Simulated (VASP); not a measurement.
# HCl (Fm-3m) in VASP: notebook

The runs below take HCl through single point, with PBE+D3(BJ).

All numbers are computed with VASP 6.6.1; they aren't measurements. Logs are shortened: lines on timing, memory, paths and dates and some standing lists are left out, and cuts for length are marked.

## (1) Starting point

Symmetry: Fm-3m, No. 225, cubic system. The conventional cell has a = 5.475 Å, b = 5.475 Å, c = 5.475 Å, α = 90.00°, β = 90.00°, γ = 90.00°. H (site symmetry m-3m) is surrounded by 6 Cl at 2.74 Å. Cl (site symmetry m-3m) is surrounded by 6 H at 2.74 Å.

The real solid is made of molecules; this cell is a model form.

## (2) Single point, PBE+D3(BJ)

File INCAR:

```
  ALGO = Fast
  EDIFF = 1E-6
  ENCUT = 520
  GGA = PE
  ISIF = 2
  ISMEAR = 0
  IVDW = 12
  LASPH = T
  LCHARG = F
  LREAL = F
  LWAVE = F
  NBANDS = 11
  NELM = 100
  PREC = Accurate
  SIGMA = 0.15
```

File KPOINTS:

```
k-points
0
Gamma
  16 16 16
```

File POSCAR:

```
HCl
1.0
    0.0000000000      2.7375000000      2.7375000000
    2.7375000000      0.0000000000      2.7375000000
    2.7375000000      2.7375000000      0.0000000000
H Cl
1 1
Direct
    0.0000000000      0.0000000000      0.0000000000
    0.5000000000      0.5000000000      0.5000000000
```

Potentials or basis: VASP PAW PBE potentials, release 64 (H, Cl).

Launch:

```console
> cat potpaw_PBE.64/H/POTCAR potpaw_PBE.64/Cl/POTCAR > POTCAR
> mpirun -np 1 vasp_std > vasp.out
```

OUTCAR:

```text
EDIFF = 1E-6
   ENCUT = 520
   GGA = PE
   ISIF = 2
   ISMEAR = 0
   IVDW = 12
   LASPH = T
   LREAL = F
   NELM = 100
   PREC = Accurate
 IVDW          = 12

 ion  position               nearest neighbor table
   1  0.000  0.000  0.000-
   2  0.500  0.500  0.500-

  LATTYP: Found a face centered cubic cell.
 ALAT       =     5.4750000000

  Lattice vectors:

 A1 = (   0.0000000000,   2.7375000000,   2.7375000000)
 A2 = (   2.7375000000,   0.0000000000,   2.7375000000)
 A3 = (   2.7375000000,   2.7375000000,   0.0000000000)

Analysis of symmetry for initial positions (statically):
=====================================================================
 Subroutine PRICEL returns:
 Original cell was already a primitive cell.

 Routine SETGRP: Setting up the symmetry group for a
 face centered cubic supercell.

 Subroutine GETGRP returns: Found 48 space group operations
 (whereof 48 operations were pure point group operations)
 out of a pool of 48 trial point group operations.

The static configuration has the point symmetry O_h .

Analysis of symmetry for dynamics (positions and initial velocities):
=====================================================================
 Subroutine PRICEL returns:
 Original cell was already a primitive cell.

 Routine SETGRP: Setting up the symmetry group for a
 face centered cubic supercell.

 Subroutine GETGRP returns: Found 48 space group operations
 (whereof 48 operations were pure point group operations)
 out of a pool of 48 trial point group operations.

The dynamic configuration has the point symmetry O_h .

 Subroutine INISYM returns: Found 48 space group operations
 (whereof 48 operations are pure point group operations),
 and found     1 'primitive' translations

----------------------------------------------------------------------------------------

                                     Primitive cell

  volume of cell :      41.0291

  direct lattice vectors                    reciprocal lattice vectors
     0.000000000  2.737500000  2.737500000    -0.182648402  0.182648402  0.182648402
     2.737500000  0.000000000  2.737500000     0.182648402 -0.182648402  0.182648402
     2.737500000  2.737500000  0.000000000     0.182648402  0.182648402 -0.182648402

  length of vectors
     3.871409627  3.871409627  3.871409627     0.316356312  0.316356312  0.316356312

  position of ions in fractional coordinates (direct lattice)
     0.000000000  0.000000000  0.000000000
     0.500000000  0.500000000  0.500000000
[... 87 lines left out ...]
   PSTRESS=    0.0 pullay stress
   NELECT =       8.0000    total number of electrons
   NUPDOWN=      -1.0000    fix difference up-down
   EMIN   =  10.00;   EMAX   =-10.00  energy-range for DOS
   EFERMI =   0.00;   METHOD = LEGACY
   ISMEAR =     0;   SIGMA  =   0.15  broadening in eV -4-tet -1-fermi 0-gaus
   EFERMI_NEDOS =   21; number of points for ismear=-14 and -15
   IALGO  =     68    algorithm
   IMIX   =      4    mixing-type and parameters
     AMIX     =   0.40;   BMIX     =  1.00
     AMIX_MAG =   1.60;   BMIX_MAG =  1.00
  volume/ion in A,a.u.               =      20.51       138.44
  Fermi-wavevector in a.u.,A,eV,Ry     =   0.949308  1.793933 12.261388  0.901187
  Thomas-Fermi vector in A             =   2.077579
   LORBIT       =      0    0 simple, 1 ext, 2 COOP (PROOUT), +10 PAW based schemes
   GGA     = PE    functional components
   LHFCALC =     F    Hartree Fock is set to
   AEXX    =    0.0000 exact exchange contribution
   IVDW    =    12    specifies the selected vdW correction
   LEPSILON=     F    determine dielectric tensor
   LRPA    =     F    only Hartree local field effects (RPA)
 non-spin polarized calculation
 RMM-DIIS sequential band-by-band and
 Gauss-broadening in eV      SIGMA  =   0.15
  energy-cutoff  :      520.00
  volume of cell :       41.03
 maximum number of plane-waves:      1124
 NGX is ok and might be reduce to    30
   NGX = 15   NGY = 15   NGZ = 15

 number of electron       8.0000001 magnetization

 Free energy of the ion-electron system (eV)
  ---------------------------------------------------
  ext. energy  EPLUGINS =         0.00000000
  ---------------------------------------------------
  free energy    TOTEN  =        -2.87057284 eV

  energy without entropy =       -2.86711194  energy(sigma->0) =       -2.86884239

 E-fermi :  -2.1700     XC(G=0):  -7.5971

 val. band max:       -2.1719864561   @ k =   0.5000   0.4375   0.0000
 cond. band min:      -2.0523502010   @ k =  -0.4375   0.5000   0.0625
 fundamental gap:      0.1196362551
 Fermi energy:        -2.1699635838

 k-point     1 :       0.0000    0.0000    0.0000
  band No.  band energies     occupation
      1     -15.3425      2.00000
      2      -2.4287      1.98528
      3      -2.3066      1.80246
      4      -2.3066      1.80246
      5      -2.3066      1.80246
      6       9.2873      0.00000
      7      10.4621      0.00000
      8      10.4621      0.00000
      9      10.4621      0.00000
     10      12.7591      0.00000
     11      12.7591      0.00000
[... 309 lines left out ...]
 k-point    24 :      -0.0625    0.0625    0.0000
  band No.  band energies     occupation
      1     -15.3084      2.00000
      2      -3.1891      2.00000
      3      -2.3585      1.92458
      4      -2.3103      1.81405
      5      -1.5790      0.00000
      6       8.9752      0.00000
      7       9.9885      0.00000
      8      10.5952      0.00000
      9      10.6244      0.00000
     10      11.7478      0.00000
     11      12.5579      0.00000

 [... further k-points ...]

------------------------ aborting loop because EDIFF is reached ----------------------------------------

 Edisp (eV)   -0.20431

 E8    (eV) :    -0.0610

  FORCE on cell =-STRESS in cart. coord.  units (eV):
  Direction    XX          YY          ZZ          XY          YZ          ZX
  --------------------------------------------------------------------------------------
  -------------------------------------------------------------------------------------
  Total      -2.51395    -2.51395    -2.51395    -0.00000     0.00000     0.00000
  in kB     -98.16913   -98.16913   -98.16913    -0.00000     0.00000     0.00000
  external pressure =      -98.17 kB  Pullay stress =        0.00 kB

 VOLUME and BASIS-vectors are now :
 -----------------------------------------------------------------------------
  energy-cutoff  :      520.00
  volume of cell :       41.03
      direct lattice vectors                 reciprocal lattice vectors
     0.000000000  2.737500000  2.737500000    -0.182648402  0.182648402  0.182648402
     2.737500000  0.000000000  2.737500000     0.182648402 -0.182648402  0.182648402
     2.737500000  2.737500000  0.000000000     0.182648402  0.182648402 -0.182648402

 POSITION                                       TOTAL-FORCE (eV/Angst)
 -----------------------------------------------------------------------------------
      0.00000      0.00000      0.00000        -0.000000     -0.000000     -0.000000
      2.73750      2.73750      2.73750         0.000000      0.000000      0.000000
 -----------------------------------------------------------------------------------
    total drift:                                0.000000     -0.000000      0.000000

  FREE ENERGIE OF THE ION-ELECTRON SYSTEM (eV)
  ---------------------------------------------------
  free  energy   TOTEN  =        -3.0748846290 eV

  energy  without entropy=       -3.0714237308  energy(sigma->0) =       -3.07315418
```

OSZICAR:

```text
N       E                     dE             d eps       ncg     rms          rms(c)
DAV:   1     0.298357003998E+02    0.29836E+02   -0.31257E+03  3190   0.563E+02
DAV:   2    -0.113276475021E+01   -0.30968E+02   -0.29568E+02  3843   0.102E+02
DAV:   3    -0.329047463115E+01   -0.21577E+01   -0.21485E+01  3961   0.299E+01
DAV:   4    -0.330612678824E+01   -0.15652E-01   -0.15651E-01  3852   0.301E+00
DAV:   5    -0.330628251096E+01   -0.15572E-03   -0.15572E-03  4101   0.288E-01    0.360E+00
RMM:   6    -0.289294832296E+01    0.41333E+00   -0.24502E-01  3230   0.231E+00    0.133E+00
RMM:   7    -0.287539065769E+01    0.17558E-01   -0.16190E-02  3604   0.723E-01    0.747E-01
RMM:   8    -0.287090383979E+01    0.44868E-02   -0.19990E-02  3613   0.885E-01    0.286E-01
RMM:   9    -0.287067685635E+01    0.22698E-03   -0.77463E-04  4169   0.207E-01    0.239E-01
RMM:  10    -0.287067918236E+01   -0.23260E-05   -0.22234E-04  3904   0.954E-02    0.113E-01
RMM:  11    -0.287058900024E+01    0.90182E-04   -0.75961E-05  3595   0.640E-02    0.623E-02
RMM:  12    -0.287058551915E+01    0.34811E-05   -0.76471E-06  4048   0.204E-02    0.495E-02
RMM:  13    -0.287057292976E+01    0.12589E-04   -0.18133E-05  3935   0.237E-02    0.563E-03
RMM:  14    -0.287057284120E+01    0.88565E-07   -0.33164E-06  3832   0.116E-02
   1 F= -.30748846E+01 E0= -.30731542E+01  d E =-.346090E-02
```

Wall time 30 s (1 thread of Intel Xeon 6975P-C (Granite Rapids), shared host); peak memory 0.2 GiB.

Results:

```
Free energy                : -3.0749 eV
Pressure                   : -9.8 GPa
Band gap on the k mesh     : none (metal or under the smearing width)
Dispersion energy per atom : -0.102 eV
```

Caveat: pairwise dispersion overbinds metals, which lowers pressure and volume.

## (3) Single point, PBE+D3(BJ)

File INCAR:

```
SYSTEM = HCl
  PREC = Accurate
  ENCUT = 520
  EDIFF = 1E-7
  ISMEAR = 0
  SIGMA = 0.15
  LREAL = .False.
  LASPH = .True.
  NELM = 100
  ALGO = Fast
  ISIF = 2
  LWAVE = .False.
  LCHARG = .False.
  GGA = PE
  IVDW = 12
  NBANDS = 11
```

File KPOINTS:

```
Automatic mesh
0
Gamma
  16 16 16
  0 0 0
```

POSCAR is that of step 2.

Potentials or basis: VASP PAW PBE potentials, release 64 (H, Cl).

Launch:

```console
> cat potpaw_PBE.64/H/POTCAR potpaw_PBE.64/Cl/POTCAR > POTCAR
> mpirun -np 1 vasp_std > vasp.out
```

OUTCAR:

```text
SYSTEM = HCl
   PREC = Accurate
   ENCUT = 520
   EDIFF = 1E-7
   ISMEAR = 0
   LREAL = .False.
   LASPH = .True.
   NELM = 100
   ISIF = 2
   GGA = PE
   IVDW = 12
 IVDW          = 12

 ion  position               nearest neighbor table
   1  0.000  0.000  0.000-
   2  0.500  0.500  0.500-

  LATTYP: Found a face centered cubic cell.
 ALAT       =     5.4750000000

  Lattice vectors:

 A1 = (   0.0000000000,   2.7375000000,   2.7375000000)
[... 523 lines left out ...]
 [... further k-points ...]

------------------------ aborting loop because EDIFF is reached ----------------------------------------

 Edisp (eV)   -0.20431

 E8    (eV) :    -0.0610

  FORCE on cell =-STRESS in cart. coord.  units (eV):
  Direction    XX          YY          ZZ          XY          YZ          ZX
  --------------------------------------------------------------------------------------
  -------------------------------------------------------------------------------------
  Total      -2.51711    -2.51711    -2.51711    -0.00000     0.00000    -0.00000
  in kB     -98.29243   -98.29243   -98.29243    -0.00000     0.00000    -0.00000
  external pressure =      -98.29 kB  Pullay stress =        0.00 kB

 VOLUME and BASIS-vectors are now :
 -----------------------------------------------------------------------------
  energy-cutoff  :      520.00
  volume of cell :       41.03
      direct lattice vectors                 reciprocal lattice vectors
     0.000000000  2.737500000  2.737500000    -0.182648402  0.182648402  0.182648402
     2.737500000  0.000000000  2.737500000     0.182648402 -0.182648402  0.182648402
     2.737500000  2.737500000  0.000000000     0.182648402  0.182648402 -0.182648402

 POSITION                                       TOTAL-FORCE (eV/Angst)
 -----------------------------------------------------------------------------------
      0.00000      0.00000      0.00000         0.000000      0.000000      0.000000
      2.73750      2.73750      2.73750        -0.000000     -0.000000      0.000000
 -----------------------------------------------------------------------------------
    total drift:                                0.000000     -0.000000      0.000000

  FREE ENERGIE OF THE ION-ELECTRON SYSTEM (eV)
  ---------------------------------------------------
  free  energy   TOTEN  =        -3.0748847186 eV

  energy  without entropy=       -3.0714230250  energy(sigma->0) =       -3.07315387
```

Run time: 32 s. Hardware: 1 thread of Intel Xeon 6975P-C (Granite Rapids), shared host; peak memory 0.2 GiB.

Results:

```yaml
Free_energy: -3.0749 eV
Pressure: -9.8 GPa
Band_gap_on_the_k_mesh: none (metal or under the smearing width)
Dispersion_energy_per_atom: -0.102 eV
```

Caveat: pairwise dispersion overbinds metals, which lowers pressure and volume.
